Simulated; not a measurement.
# Ta2C: response to strain

Ta2C is deformed so: zz strain of +1 %. What stress and forces result, by LAPW, PAW and all-electron datasets made for the crystal?

Method: DFT LDA, scalar-relativistic.

## 1. The starting structure

It takes space group P-3m1 (No. 164, trigonal). The conventional cell has a = 3.106 Å, b = 3.106 Å, c = 4.946 Å, α = 90.00°, β = 90.00°, γ = 120.00°. Ta (site symmetry 3m) is surrounded by 3 C at 2.18 Å. C (site symmetry -3m) is surrounded by 6 Ta at 2.18 Å.

Structure file:

```
Ta C
1.0
     3.10590    0.00000    0.00000
    -1.55295    2.68979    0.00000
     0.00000    0.00000    4.94640
Ta C
2 1
Direct
  0.33333 0.66667 0.25201
  0.66667 0.33333 0.74799
  0.00000 0.00000 0.00000
```

Atoms are numbered in the order of the input: Ta1, Ta2, C3.

## 2. After the deformation

Space group P-3m1 before, P-3m1 after.

## 3. Full-potential LAPW

The input, input.yaml:

```yaml
crystal:
  lattice:
    - [3.1059007354, 0.0, 0.0]
    - [-1.5529503677, 2.6897889385, 0.0]
    - [0.0, 0.0, 4.995864]
  atoms:
    - { symbol: Ta, position: [0.3333333333, 0.6666666667, 0.25201] }
    - { symbol: Ta, position: [0.6666666667, 0.3333333333, 0.74799] }
    - { symbol: C, position: [0.0, 0.0, 0.0] }
kpoints:
  mp_grid: { grid: [15, 15, 8] }
  band_path:
    path:
      - [0.0, 0.0, 0.0]
      - [0.5, 0.0, 0.0]
      - [0.3333333333, 0.3333333333, 0.0]
      - [0.0, 0.0, 0.0]
      - [0.0, 0.0, 0.5]
      - [0.5, 0.0, 0.5]
      - [0.3333333333, 0.3333333333, 0.5]
      - [0.0, 0.0, 0.5]
      - [0.5, 0.0, 0.5]
    npoints: 5
scf:
  occupations: { method: fermi_dirac, width: 0.03 }
hamiltonian:
  xc: lda
  pseudopotentials: { kind: all_electron, lapw: { basis_error: 0.001 } }
output:
  forces: true
  stress: true
  eigenvalues: true
```

On the command line:

```console
$ dft run input.yaml --threads 1 --pin off --max-ram 4096MiB --backend cpu --events-out ev --progress --plain --runs-dir out
```

The log of the run, shortened:

```text
LAPW: plane waves up to 9.465 Å⁻¹, error target 1.0e-3 eV per atom; small_component_spin mean_spin; C in spheres of 0.898 Å, 6 of its electrons in bands, Dirac shells []; Ta in spheres of 1.293 Å, 43 of its electrons in bands, Dirac shells []
[...]
Pseudopotentials: kind: all_electron
Pseudopotential: Ta, LAPW, valence charge 43, Koelling and Harmon's equation, gaussian nucleus
Pseudopotential: C, LAPW, valence charge 6, Koelling and Harmon's equation, gaussian nucleus
Functional definition: SPW92
[...]
Crystal: 3 atoms, lattice volume = 41.737 Å³
Basis set: ecut = 341.29353804970174 eV, 603 PW (Γ), exchange–correlation at level 2
Bands: 56, of which v1, the nominal top of the filled ones, is band 46 counted from 1 (45 counted from 0)
Symmetry: 12 space group operations
Space group: P-3m1 (ITA 164), of the structure as read, at distance tolerance 3.5e-5 Å
k-points: 192 of 1800
[...]
SCF iter   1: F=—  HF=-849672.514109 eV  |F-HF|=—  |Δ(HF+E_count)|=         —  Δρ=1.04e-1  dr2=7.17e0  ethr=7.79e-3  ⟨swp⟩=2.0  Hψ=65204  notcnv=0
[...]
the basis was enlarged: its passes take 398.7 KiB over the memory plan, 1 of 1 planned eigensolver slots
[...]
SCF iter  11: F=-849670.120155 eV  HF=-849670.120155 eV  |F-HF|=5.94e-9  |Δ(HF+E_count)|=   6.74e-8  Δρ=3.58e-6  dr2=6.31e-9  ethr=1.42e-10  ⟨swp⟩=2.0  Hψ=31642  notcnv=0
[...]
NSCF: frozen V_eff on 41 k-points
SCF converged after 11 iterations
Free energy (F): -849670.120155 eV
[...]
E sigma→0 (E₀):  -849670.119126 eV
Entropy (-TS):   -0.002058 eV (-0.686 meV/atom)
Fermi energy:    23.300290 eV
[...]
--- Forces (eV/Å), atoms counted from 1 ---
  atom   1  Ta    -0.00000000     0.00000000    -0.20061854
  atom   2  Ta    -0.00000000    -0.00000000     0.20061854
  atom   3  C      0.00000000    -0.00000000     0.00000000
[...]
--- Stress (GPa, compression-positive) ---
       -9.558863       0.000000       0.000000
        0.000000      -9.558863       0.000000
        0.000000       0.000000     -13.948476
  P = ⅓ Tr σ = -11.0221 GPa (-110.221 kbar)
--- Band table (eV; the first three rows and the last of 192) ---
[...]
```

It took 90 s on 1 thread of Intel Xeon 6975P-C (Granite Rapids), shared host; peak memory 1.1 GiB.

In short: pressure -11.02 GPa; no gap; largest force 0.201 eV/Å.

## 4. PAW on the default files

The input, input.yaml:

```yaml
crystal:
  lattice:
    - [3.1059007354, 0.0, 0.0]
    - [-1.5529503677, 2.6897889385, 0.0]
    - [0.0, 0.0, 4.995864]
  atoms:
    - { symbol: Ta, position: [0.3333333333, 0.6666666667, 0.25201] }
    - { symbol: Ta, position: [0.6666666667, 0.3333333333, 0.74799] }
    - { symbol: C, position: [0.0, 0.0, 0.0] }
kpoints:
  mp_grid: { grid: [15, 15, 8] }
scf:
  occupations: { method: fermi_dirac, width: 0.03 }
hamiltonian:
  xc: lda
  pseudopotentials: { kind: paw }
output:
  forces: true
  stress: true
  eigenvalues: true
  efg: { contact_densities: true }
```

On the command line:

```console
$ dft run input.yaml --threads 1 --pin off --max-ram 4096MiB --backend cpu --events-out ev --progress --plain --runs-dir out
```

The log of the run:

```text
Ta: output.efg is read without spin–orbit coupling, which moves field gradients at and beside such atoms by some per cent and up to a factor of two; PAW files take it under magnetization.noncollinear and magnetization.spin_orbit
Engine: dft
Pseudopotentials: kind: paw
Pseudopotential: Ta, paw, valence charge 13, recommended cutoff 420 eV (normal)
Pseudopotential: C, paw, valence charge 4, recommended cutoff 420 eV (normal)
Functional definition: SPW92
  exchange = slater_x
  correlation = pw_c
Crystal: 3 atoms, lattice volume = 41.737 Å³
Basis set: ecut = 420 eV, 809 PW (Γ)
Bands: 19, of which v1, the nominal top of the filled ones, is band 15 counted from 1 (14 counted from 0)
Symmetry: 12 space group operations
Space group: P-3m1 (ITA 164), of the structure as read, at distance tolerance 3.5e-5 Å
k-points: 192 of 1800
Non-local potential: Ta, projectors of the file, l = 0: 3, l = 1: 2, l = 2: 2, l = 3: 1
Non-local potential: C, projectors of the file, l = 0: 2, l = 1: 2, l = 2: 1
PAW form: soft (Blöchl's): semilocal exchange-correlation on the pseudo side does not see the compensation charge
PAW frozen core: Ta, regenerated for the run's functional, and the local potential with it (the file was generated under x = pbe(κ = 0.804, μ = 0.2195149727645171), c = pbe(β = 0.06672455060314922))
PAW frozen core: C, regenerated for the run's functional, and the local potential with it (the file was generated under x = pbe(κ = 0.804, μ = 0.2195149727645171), c = pbe(β = 0.06672455060314922))
PAW one-centre angular grid: Ta, 590 points (default); XC on 64 Gauss nodes
PAW one-centre angular grid: C, 110 points (default); XC on 64 Gauss nodes
Initial density: superposition of atomic densities (neutral atoms: chi_scale 0, normalization atom), corrected by the library's trained network
Initial wavefunctions: pseudopotential atomic-orbital guess
Functional: x = slater, c = lda
SCF iter   1: F=—  HF=-19610.101141 eV  |F-HF|=—  |Δ(HF+E_count)|=         —  Δρ=6.37e-3  dr2=1.07e-2  ethr=1.77e-3  ⟨swp⟩=6.0  Hψ=17100  notcnv=0
preconditioner: auto → Kerker (q_TF=auto, 2.582 Å⁻¹)  [metal: Δε(μ)=0.015 eV  Ē_g=7.009 eV  σ=0.030 eV  W_gap=0.12  n_scr=10 (ndim 8)  ℏωp=21.5 eV  f_vac=0.000  D(μ)=0.65/eV (n_scr^D=2)]
SCF iter   2: F=—  HF=-19610.098942 eV  |F-HF|=—  |Δ(HF+E_count)|=   2.20e-3  Δρ=3.70e-3  dr2=4.19e-3  ethr=3.56e-5  ⟨swp⟩=1.6  Hψ=5466  notcnv=0
SCF iter   3: F=—  HF=-19610.097855 eV  |F-HF|=—  |Δ(HF+E_count)|=   1.09e-3  Δρ=5.94e-4  dr2=1.50e-4  ethr=1.40e-5  ⟨swp⟩=2.1  Hψ=4205  notcnv=0
SCF iter   4: F=—  HF=-19610.097810 eV  |F-HF|=—  |Δ(HF+E_count)|=   4.47e-5  Δρ=2.22e-4  dr2=1.50e-5  ethr=5.00e-7  ⟨swp⟩=2.0  Hψ=4817  notcnv=0
SCF iter   5: F=—  HF=-19610.097807 eV  |F-HF|=—  |Δ(HF+E_count)|=   2.79e-6  Δρ=3.32e-5  dr2=5.41e-7  ethr=5.01e-8  ⟨swp⟩=2.0  Hψ=4610  notcnv=0
SCF iter   6: F=-19610.097807 eV  HF=-19610.097807 eV  |F-HF|=2.52e-8  |Δ(HF+E_count)|=   9.06e-8  Δρ=8.07e-6  dr2=4.41e-8  ethr=3.33e-10  ⟨swp⟩=5.7  Hψ=15754  notcnv=0
SCF 1 converged in 6 iterations: F = -19610.097807 eV  dr2 = 4.41e-8
SCF converged after 6 iterations
Free energy (F): -19610.097807 eV
Harris-Foulkes:  -19610.097807 eV  (|F-HF|=2.52e-8)
Internal energy: -19610.095759 eV  (E = F + TS)
E sigma→0 (E₀):  -19610.096783 eV
Entropy (-TS):   -0.002048 eV (-0.683 meV/atom)
Fermi energy:    17.931758 eV
--- Per-component energies (eV) ---
  E_band       = -206.676654
  E_kinetic    = 820.845377
  E_local      = -1215.012239  (includes V_loc(G=0)·N_el)
  E_nonlocal   = 66.992384
  E_hartree    = 416.248554
  E_xc         = -482.291855
  E_vxc        = -468.615888  (∫ρ·V_xc dr)
  E_paw        = -16389.100496  (= ΣΔE_a)
  E_vpaw       = -243.382023  (= ΣTr[D̂ρ^β])
  E_aug_tail   = 0.000278  (compensation charges beyond the density's cutoff)
  E_ewald      = -2828.358400
  E_core_change = 0.580638  (= ΣΔE_core)
  E_smearing   = -0.002048  (= −TS)
  E_closure    = -0.000000  (closes the sum)
  Σ components = -19610.097807   (vs F -19610.097807, Δ=0.00e0)
--- Forces (eV/Å), atoms counted from 1 ---
  atom   1  Ta     0.00000000     0.00000000    -0.19673419
  atom   2  Ta     0.00000000    -0.00000000     0.19673419
  atom   3  C     -0.00000000     0.00000000     0.00000000
  max |Σ_I F_I| component: 3.70e-17 eV/Å
--- Stress (GPa, compression-positive) ---
       -9.519371       0.000000       0.000000
        0.000000      -9.519371       0.000000
        0.000000       0.000000     -13.876904
  P = ⅓ Tr σ = -10.9719 GPa (-109.719 kbar)
--- PAW observables at the nuclei: V_zz in 10²¹ V/m², potentials from the cell's mean, atoms counted from 1 ---
  atom   1  Ta V_zz =    -7.056064   η = 0.0000   by run symmetry: allowed
            electrostatic potential = -14499.890282 V   contact ρ = 8123699.699171 e/Å³
  atom   2  Ta V_zz =    -7.056064   η = 0.0000   by run symmetry: allowed
            electrostatic potential = -14499.890282 V   contact ρ = 8123699.699171 e/Å³
  atom   3  C  V_zz =    +0.047339   η = 0.0000   by run symmetry: allowed
            electrostatic potential = -429.695898 V   contact ρ = 852.481842 e/Å³
--- Band table (eV; the first three rows and the last of 192) ---
  k-point 0: bands = ["-49.8722", "-49.8103", "-16.8252", "-16.1655", "-16.1655", "-16.0637", "-16.0637", "-15.9971", "5.1510", "11.1673", "14.4346", "14.4346", "14.9581", "17.8236", "18.4129", "18.4129", "19.1017", "19.1017", "20.2538"]
  k-point 1: bands = ["-49.8699", "-49.8127", "-16.7958", "-16.1617", "-16.1617", "-16.0675", "-16.0675", "-16.0304", "5.2137", "11.0542", "14.3975", "14.3975", "15.0539", "17.6566", "18.2755", "18.2755", "19.2534", "19.2534", "20.4799"]
  k-point 2: bands = ["-49.8632", "-49.8195", "-16.7114", "-16.1508", "-16.1508", "-16.1242", "-16.0785", "-16.0785", "5.3733", "10.7778", "14.3138", "14.3138", "15.3247", "17.2624", "17.9942", "17.9942", "19.7266", "19.7266", "20.9190"]
  k-point 191: bands = ["-49.8005", "-49.8005", "-16.6615", "-16.6615", "-16.5587", "-16.5208", "-16.1461", "-16.1461", "7.1353", "12.2779", "12.2779", "13.8590", "16.4366", "16.8560", "16.8560", "19.1384", "20.3201", "20.3201", "22.9461"]
```

Run time: 4.6 s. Hardware: 1 thread of Intel Xeon 6975P-C (Granite Rapids), shared host; peak memory 0.47 GiB.

This run gives: pressure -10.97 GPa; no gap; largest force 0.197 eV/Å; Vzz Ta1 -7.06 (η = 0.00), C3 0.05 (η = 0.00) (10²¹ V/m²).

## 5. All-electron PAW on datasets made for the crystal

input.yaml, as its differences from that of step 4:

```diff
@@ -15,3 +15,3 @@
   xc: lda
-  pseudopotentials: { kind: paw }
+  pseudopotentials: { kind: all_electron, datasets: crystal }
 output:
```

On the command line:

```console
$ dft run input.yaml --threads 1 --pin off --max-ram 4096MiB --backend cpu --events-out ev --progress --plain --runs-dir out
```

The log of the run, shortened:

```text
[...]
band count auto-derived: 39 (N_el = 58.0; filled up to band 29; 35 by the electrons, moments and atoms)
Ta: output.efg is read without spin–orbit coupling, which moves field gradients at and beside such atoms by some per cent and up to a factor of two; PAW files take it under magnetization.noncollinear and magnetization.spin_orbit
[...]
Pseudopotentials: kind: all_electron
Pseudopotential: Ta, paw, valence charge 27, recommended cutoff 460 eV (normal), Koelling and Harmon's equation, gaussian nucleus
Pseudopotential: C, paw, valence charge 4, recommended cutoff 460 eV (normal), Koelling and Harmon's equation, gaussian nucleus
Functional definition: SPW92
[...]
Crystal: 3 atoms, lattice volume = 41.737 Å³
Basis set: ecut = 460 eV, 941 PW (Γ)
Bands: 39, of which v1, the nominal top of the filled ones, is band 29 counted from 1 (28 counted from 0)
Symmetry: 12 space group operations
[...]
  atom   1  Ta     0.00000000     0.00000000    -0.20017401
  atom   2  Ta    -0.00000000    -0.00000000     0.20017401
  atom   3  C     -0.00000000     0.00000000     0.00000000
[...]
--- Stress (GPa, compression-positive) ---
       -9.561492       0.000000      -0.000000
        0.000000      -9.561492       0.000000
        0.000000       0.000000     -13.950646
  P = ⅓ Tr σ = -11.0245 GPa (-110.245 kbar)
--- PAW observables at the nuclei: V_zz in 10²¹ V/m², potentials from the cell's mean, atoms counted from 1 ---
  atom   1  Ta V_zz =    -6.942482   η = 0.0000   by run symmetry: allowed
            electrostatic potential = -14493.877275 V   contact ρ = 8119567.918651 e/Å³
  atom   2  Ta V_zz =    -6.942482   η = 0.0000   by run symmetry: allowed
            electrostatic potential = -14493.877275 V   contact ρ = 8119567.918651 e/Å³
  atom   3  C  V_zz =    +0.043057   η = 0.0000   by run symmetry: allowed
            electrostatic potential = -427.629444 V   contact ρ = 852.629047 e/Å³
--- Band table (eV; the first three rows and the last of 192) ---
[...]
```

It took 58 s on 1 thread of Intel Xeon 6975P-C (Granite Rapids), shared host; peak memory 1.6 GiB.

Read from it: pressure -11.02 GPa; no gap; largest force 0.200 eV/Å; Vzz Ta1 -6.94 (η = 0.00), C3 0.04 (η = 0.00) (10²¹ V/m²).

## 6. Side by side

Stress (GPa, compression positive):

```csv
method,xx,yy,zz,yz,xz,xy
LAPW,-9.56,-9.56,-13.95,0.00,0.00,0.00
PAW,-9.52,-9.52,-13.88,0.00,0.00,0.00
crystal datasets,-9.56,-9.56,-13.95,0.00,0.00,0.00
```

Forces (eV/Å):

```csv
atom,LAPW x,LAPW y,LAPW z,PAW x,PAW y,PAW z,crystal datasets x,crystal datasets y,crystal datasets z
Ta1,0.000,0.000,-0.201,0.000,0.000,-0.197,0.000,0.000,-0.200
Ta2,0.000,0.000,0.201,0.000,0.000,0.197,0.000,0.000,0.200
C3,0.000,0.000,0.000,0.000,0.000,0.000,0.000,0.000,0.000
```

| method | pressure (GPa) | largest force (eV/Å) | Vzz Ta1 (10²¹ V/m²) | Vzz C3 (10²¹ V/m²) | SCF cycles, by the record's count |
| --- | --- | --- | --- | --- | --- |
| LAPW | -11.02 | 0.201 | – | – | 11 |
| PAW | -10.97 | 0.197 | -7.06 | 0.05 | 6 |
| crystal datasets | -11.02 | 0.200 | -6.94 | 0.04 | 11 |

## 7. Outcome

| quantity | value |
| --- | --- |
| pressure | LAPW -11.02, PAW -10.97, crystal datasets -11.02 GPa |
| largest shear or deviatoric stress (LAPW) | 2.93 GPa |

**Reading.** The largest part of the stress beyond the pressure is 2.93 GPa in size, in the zz component; the atoms are carried along and not relaxed. No run of the undeformed cell stands beside it, so pressure and stress hold what the given cell had before the change, as far as its symmetry allows. PAW: stress within 0.08 GPa of LAPW, forces within 4 meV/Å. Crystal datasets: stress within 0.01 GPa of LAPW, forces within 1 meV/Å. Spin-orbit coupling is left out, though the cell holds Ta; in elements this heavy it can shift bands and gaps by tenths of an eV.
